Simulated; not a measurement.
InP with Sn replacing In — gradients around a point defect

Defect: Sn replacing In, cell charge +1, 54 atoms; a supercell of InP (zinc blende type, F-43m) built from an entry of the Crystallography Open Database (COD), with the ions relaxed around the defect (PBE).

Space group F-43m (No. 216); a = 17.6061 Å.

| site | Wyckoff | site symmetry | x | y | z |
| --- | --- | --- | --- | --- | --- |
| Sn | 4a | -43m | 0.0000 | 0.0000 | 0.0000 |
| In2 | 48h | ..m | 0.1674 | 0.0015 | 0.1674 |
| In5 | 16e | .3m | 0.3336 | 0.8336 | 0.1664 |
| In9 | 16e | .3m | 0.6668 | 0.6668 | 0.3332 |
| In15 | 24f | 2.mm | 0.5000 | 0.6661 | 0.5000 |
| P28 | 16e | .3m | 0.0831 | 0.9169 | 0.0831 |
| P29 | 24g | 2.mm | 0.2500 | 0.9163 | 0.2500 |
| P33 | 48h | ..m | 0.5832 | 0.7495 | 0.4168 |
| P41 | 16e | .3m | 0.4167 | 0.5833 | 0.4167 |
| P54 | 4c | -43m | 0.7500 | 0.2500 | 0.7500 |

One atom of each set is listed; the run and its k-mesh use a cell of 54 atoms with edges of 12.45, 12.45, 12.45 Å.

Method: Kohn–Sham DFT, PBE, plane waves and PAW (field gradients read without the response of the frozen cores, which leaves them typically 4 to 6 % off), scalar-relativistic, 420 eV cutoff, Γ-centred 3×3×3 k-points, Fermi–Dirac smearing 0.01 eV, cell charge +1.

Conventions: |V_zz| ≥ |V_yy| ≥ |V_xx|, η = (V_xx − V_yy)/V_zz, C_Q = eQV_zz/h.

Moments used: Q(115In) = 772.0 mb. A dash for C_Q marks nuclei without such a moment.

Question: List the sites by distance from the defect with their parameters.

Answer: The run is not spin-polarised.

```json
{"site": "Sn", "atoms alike": "1", "distance (Å)": "0.00", "to the next image (Å)": "12.45", "V_zz (10²¹ V/m²)": "0.00", "η": "–", "C_Q (MHz)": "–"}
{"site": "P28", "atoms alike": "4", "distance (Å)": "2.53", "to the next image (Å)": "10.48", "V_zz (10²¹ V/m²)": "4.34", "η": "0.00", "C_Q (MHz)": "–"}
{"site": "In2", "atoms alike": "12", "distance (Å)": "4.17", "to the next image (Å)": "8.28", "V_zz (10²¹ V/m²)": "3.33", "η": "0.40", "C_Q (MHz)": "62.1"}
{"site": "P33", "atoms alike": "12", "distance (Å)": "4.87", "to the next image (Å)": "8.68", "V_zz (10²¹ V/m²)": "-0.23", "η": "0.80", "C_Q (MHz)": "–"}
{"site": "In15", "atoms alike": "6", "distance (Å)": "5.88", "to the next image (Å)": "9.28", "V_zz (10²¹ V/m²)": "-0.55", "η": "0.88", "C_Q (MHz)": "-10.2"}
{"site": "P29", "atoms alike": "6", "distance (Å)": "6.40", "to the next image (Å)": "6.40", "V_zz (10²¹ V/m²)": "0.62", "η": "0.51", "C_Q (MHz)": "–"}
{"site": "In9", "atoms alike": "4", "distance (Å)": "7.19", "to the next image (Å)": "7.19", "V_zz (10²¹ V/m²)": "-0.43", "η": "0.00", "C_Q (MHz)": "-7.97"}
{"site": "In5", "atoms alike": "4", "distance (Å)": "7.19", "to the next image (Å)": "7.19", "V_zz (10²¹ V/m²)": "-0.62", "η": "0.00", "C_Q (MHz)": "-11.6"}
{"site": "P54", "atoms alike": "1", "distance (Å)": "7.62", "to the next image (Å)": "7.62", "V_zz (10²¹ V/m²)": "0.00", "η": "–", "C_Q (MHz)": "–"}
{"site": "P41", "atoms alike": "4", "distance (Å)": "7.62", "to the next image (Å)": "7.62", "V_zz (10²¹ V/m²)": "0.032", "η": "0.00", "C_Q (MHz)": "–"}
```

In the pure host every site is cubic and has no gradient, so all of these come from the defect and its images; values under about 0.05 can also be noise of the relaxation.

The impurity has 4 P at 2.53 Å.

The defect repeats with the cell of 54 atoms, so it feels its images. P29, In9, In5, P54 and P41 lie about as near to a second image as to the first, so V_zz and η there (zeros too) aren't those beside a lone defect. The relaxation keeps the site symmetry -43m of the start, so the impurity can't leave its site; a start off the site could end lower. A uniform background compensates the cell's charge. Without spin–orbit coupling (the program notes it for In and Sn) the gradients can shift by some per cent, and by up to a factor of two as the program warns. With a gap of 0.6 eV on this mesh, small gradients can still move by 0.1 × 10²¹ V/m² or more as the k-mesh gets denser. Where η is near 1 the sign of V_zz means little.

The relaxation (4 steps) took 4.1 min of wall time (16 min of CPU time) and 6.5 GiB at its peak, on 4 threads of Arm Neoverse V1 (aarch64; 8 cores open to the job, memory cap 8.0 GiB, no GPU), a shared host with a load of 0.5 a core.
